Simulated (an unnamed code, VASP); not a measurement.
# CoPtO2: VASP beside the unnamed code

```
CELL_PARAMETERS angstrom
1.40318 0.81013 5.92725
-1.40318 0.81013 5.92725
0.00000 -1.62025 5.92725
ATOMIC_POSITIONS crystal
Co 0.50000 0.50000 0.50000
Pt 0.00000 0.00000 0.00000
O 0.88804 0.88804 0.88804
O 0.11196 0.11196 0.11196
```

Alike in both runs: functional PBE; k mesh 14 × 14 × 14; occupations gaussian, width 0.05 eV; no spin polarisation.

The unnamed code relaxed the structure, and its values are those at the end. VASP's run is a single point on that final structure, the one shown.

|  | VASP | unnamed code |
| --- | --- | --- |
| version | VASP 6.6.1 | unnamed code |
| potentials or method | VASP PAW PBE potentials, release 64 (Co, Pt, O) | scalar-relativistic, plane waves, PAW |
| plane-wave cutoff (eV) | 520 | 420 |
| valence electrons in the cell | 31 | 47 |

```tsv
	VASP	unnamed code	unnamed code less VASP
gap on the k mesh at the Fermi level (eV)	none	none	-
pressure (GPa)	10.4	10.2	-0.18
rms of the force components (eV/Å)	0.006	0.001	-0.0050
```

A gap of «none» marks a metal or a gap that the smearing closes. The two sets of potentials don't hold the same shells in valence.

Caveats: an odd number of electrons without spin polarisation forces a metal; a magnetic or distorted state may lie lower; the run has no spin polarisation; semilocal functionals often make such compounds metallic where correlation or magnetic order opens a gap, which also shifts bond lengths. Spin polarisation is off, so any magnetic state and its effect on volume and gap are missing. With open d or f shells a metallic result of PBE can be an artefact of self-interaction; +U or a hybrid may open a gap.

Run times:

- unnamed code: 66 s of wall time on 1 thread of an AMD EPYC 7R43 (Zen 3), started by `dft run input.yaml --threads 1 --pin off --max-ram 2560MiB --backend cpu --events-out ev --progress --plain --runs-dir out`.

Each run was timed once on a host shared with other jobs, which can slow it. The unnamed code's time covers its whole relaxation, of 4 steps. The unnamed code was a development build.
